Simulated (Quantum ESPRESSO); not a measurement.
# SnAu (Yuanjiangite) (P6_3/mmc) in Quantum ESPRESSO: reference runs, part 2 of 2

Quantum ESPRESSO 7.5. Earlier steps stand in the parts before.

### Step 3. Single point, PBEsol (atoms moved at random, drawn with an rms of 0.05 Å)

File pw.in:

```
&CONTROL
  calculation = 'scf'
  prefix = 'pwscf'
  outdir = './tmp'
  pseudo_dir = './pseudo'
  tprnfor = .true.
  tstress = .true.
  disk_io = 'nowf'
/
&SYSTEM
  ibrav = 0
  nat = 4
  ntyp = 2
  ecutwfc = 68
  ecutrho = 544
  nbnd = 34
  occupations = 'smearing'
  smearing = 'fd'
  degauss = 0.00367493
/
&ELECTRONS
  conv_thr = 8d-10
  electron_maxstep = 120
  mixing_beta = 0.5
/
ATOMIC_SPECIES
Au   196.9666 au_pbesol_v1.uspp.F.UPF
Sn   118.7100 sn_pbesol_v1.4.uspp.F.UPF
CELL_PARAMETERS angstrom
   4.3140000000    0.0000000000    0.0000000000
  -2.1570000000    3.7360335919    0.0000000000
   0.0000000000    0.0000000000    5.5120000000
ATOMIC_POSITIONS crystal
Au    -0.0005420000    0.0041920000    0.5019230000
Au     0.0063330000    0.0026270000   -0.0069750000
Sn     0.6530770000    0.3233780000    0.7489510000
Sn     0.3327020000    0.6681910000    0.2557420000
K_POINTS automatic
7 7 5 0 0 0
```

Potentials or basis: GBRV 1.5 PBEsol.

Started as:

```
OMP_NUM_THREADS=1 mpirun -n 2 pw.x -nk 2 -in pw.in > pw.out
```

pw.out:

```text
This program is part of the open-source Quantum ESPRESSO suite
     for quantum simulation of materials; please cite
[... 10 lines left out ...]
     --------------------
     sticks:   dense  smooth     PW     G-vecs:    dense   smooth      PW
     Sum        2491    1261    349               128399    45379    6797

     Using Slab Decomposition

     bravais-lattice index     =            0
     lattice parameter (alat)  =       8.1523  a.u.
     unit-cell volume          =     599.5104 (a.u.)^3
     number of atoms/cell      =            4
     number of atomic types    =            2
     number of electrons       =        50.00
     number of Kohn-Sham states=           34
     kinetic-energy cutoff     =      68.0000  Ry
     charge density cutoff     =     544.0000  Ry
     scf convergence threshold =      8.0E-10
     mixing beta               =       0.5000
     number of iterations used =            8  plain     mixing
     Exchange-correlation= SLA  PW   PSX  PSC
                           (   1   4  10   8   0   0   0)

     celldm(1)=   8.152279  celldm(2)=   0.000000  celldm(3)=   0.000000
     celldm(4)=   0.000000  celldm(5)=   0.000000  celldm(6)=   0.000000

     crystal axes: (cart. coord. in units of alat)
               a(1) = (   1.000000   0.000000   0.000000 )
               a(2) = (  -0.500000   0.866025   0.000000 )
               a(3) = (   0.000000   0.000000   1.277701 )

     reciprocal axes: (cart. coord. in units 2 pi/alat)
               b(1) = (  1.000000  0.577350 -0.000000 )
               b(2) = (  0.000000  1.154701  0.000000 )
               b(3) = (  0.000000 -0.000000  0.782656 )

     PseudoPot. # 1 for Au read from file:
     au_pbesol_v1.uspp.F.UPF
     Pseudo is Ultrasoft + core correction, Zval = 11.0
     Generated by new atomic code, or converted to UPF format
     Using radial grid of  985 points,  7 beta functions with:
                l(1) =   0
                l(2) =   0
                l(3) =   1
                l(4) =   1
                l(5) =   2
                l(6) =   2
                l(7) =   3
     Q(r) pseudized with  6 coefficients,  rinner =    1.900   1.900   1.900
                                                       1.900   1.900   1.900
                                                       1.900

     PseudoPot. # 2 for Sn read from file:
     sn_pbesol_v1.4.uspp.F.UPF
     Pseudo is Ultrasoft + core correction, Zval = 14.0
     Generated by new atomic code, or converted to UPF format
     Using radial grid of  891 points,  6 beta functions with:
                l(1) =   0
                l(2) =   0
                l(3) =   1
                l(4) =   1
                l(5) =   2
                l(6) =   2
     Q(r) pseudized with  8 coefficients,  rinner =    1.350   1.350   1.350
                                                       1.350   1.350

     atomic species   valence    mass     pseudopotential
     Au               11.00   196.96660     Au( 1.00)
     Sn               14.00   118.71000     Sn( 1.00)

     No symmetry found

   Cartesian axes

     site n.     atom                  positions (alat units)
         1        Au     tau(   1) = (  -0.0026380   0.0036304   0.6413073  )
         2        Au     tau(   2) = (   0.0050195   0.0022750  -0.0089120  )
         3        Sn     tau(   3) = (   0.4913880   0.2800536   0.9569351  )
         4        Sn     tau(   4) = (  -0.0013935   0.5786704   0.3267617  )

     number of k points=   123  Fermi-Dirac smearing, width (Ry)=  0.0037

     Number of k-points >= 100: set verbosity='high' to print them.

     Dense  grid:   128399 G-vectors     FFT dimensions: (  64,  64,  80)

     Smooth grid:    45379 G-vectors     FFT dimensions: (  45,  45,  60)

     Initial potential from superposition of free atoms

     starting charge      47.9997, renormalised to      50.0000
     Starting wfcs are   36 randomized atomic wfcs

     Self-consistent Calculation

     iteration #  1     ecut=    68.00 Ry     beta= 0.50
     Davidson diagonalization with overlap
     ethr =  1.00E-02,  avg # of iterations =  6.2

     total energy              =    -546.61896192 Ry
     estimated scf accuracy    <       2.32065917 Ry
[... 12 lines left out ...]
     total energy              =    -547.39056581 Ry
     estimated scf accuracy    <       0.00582813 Ry

     iteration #  4     ecut=    68.00 Ry     beta= 0.50
     Davidson diagonalization with overlap
     c_bands:  1 eigenvalues not converged
     ethr =  1.17E-05,  avg # of iterations =  8.8

     total energy              =    -547.39569995 Ry
     estimated scf accuracy    <       0.00205300 Ry

     iteration #  5     ecut=    68.00 Ry     beta= 0.50
     Davidson diagonalization with overlap
     ethr =  4.11E-06,  avg # of iterations =  2.4

     total energy              =    -547.39614530 Ry
     estimated scf accuracy    <       0.00023751 Ry

     iteration #  6     ecut=    68.00 Ry     beta= 0.50
     Davidson diagonalization with overlap
     c_bands:  1 eigenvalues not converged
     ethr =  4.75E-07,  avg # of iterations =  2.7

     total energy              =    -547.39619223 Ry
     estimated scf accuracy    <       0.00003202 Ry

     iteration #  7     ecut=    68.00 Ry     beta= 0.50
     Davidson diagonalization with overlap
     c_bands:  1 eigenvalues not converged
     ethr =  6.40E-08,  avg # of iterations =  3.3

     total energy              =    -547.39620512 Ry
     estimated scf accuracy    <       0.00000231 Ry

     iteration #  8     ecut=    68.00 Ry     beta= 0.50
     Davidson diagonalization with overlap
     ethr =  4.63E-09,  avg # of iterations =  4.8
[... 18 lines left out ...]
     iteration # 11     ecut=    68.00 Ry     beta= 0.50
     Davidson diagonalization with overlap
     ethr =  9.07E-12,  avg # of iterations =  3.0

     End of self-consistent calculation

     Number of k-points >= 100: set verbosity='high' to print the bands.

     the Fermi energy is    12.5372 ev

!    total energy              =    -547.39620653 Ry
     estimated scf accuracy    <          4.8E-10 Ry
     smearing contrib. (-TS)   =      -0.00134175 Ry
     internal energy E=F+TS    =    -547.39486478 Ry

     The total energy is F=E-TS. E is the sum of the following terms:
     one-electron contribution =    -101.83161317 Ry
     hartree contribution      =      97.59052135 Ry
     xc contribution           =    -209.12266092 Ry
     ewald contribution        =    -334.03111204 Ry

     convergence has been achieved in  11 iterations

     Forces acting on atoms (cartesian axes, Ry/au):

     atom    1 type  1   force =    -0.00444266   -0.00603986   -0.01797095
     atom    2 type  1   force =    -0.00760014   -0.00594619    0.02303719
     atom    3 type  2   force =     0.01063084    0.01107016    0.00147285
     atom    4 type  2   force =     0.00141196    0.00091589   -0.00653909

     Total force =     0.035865     Total SCF correction =     0.000071

     Computing stress (Cartesian axis) and pressure

          total   stress  (Ry/bohr**3)                   (kbar)     P=       14.30
   0.00010671   0.00002823  -0.00000221           15.70        4.15       -0.33
   0.00002823   0.00004221  -0.00000285            4.15        6.21       -0.42
  -0.00000221  -0.00000285   0.00014269           -0.33       -0.42       20.99

=------------------------------------------------------------------------------=
   JOB DONE.
=------------------------------------------------------------------------------=
```

Wall time 5.6 min (2 MPI ranks of Intel Xeon Platinum 8175M at 2.50GHz (Skylake/Cascade Lake), shared host); peak memory 1.3 GiB.

Results:

```
Free energy            : -7447.7048 eV
Pressure               : 1.4 GPa
Largest force          : 0.642 eV/Å
Band gap on the k mesh : none (metal or under the smearing width)
```

Forces in eV/Å, atoms in the order of the input:
```
Au  -0.114 -0.155 -0.462
Au  -0.195 -0.153  0.592
Sn   0.273  0.285  0.038
Sn   0.036  0.024 -0.168
```
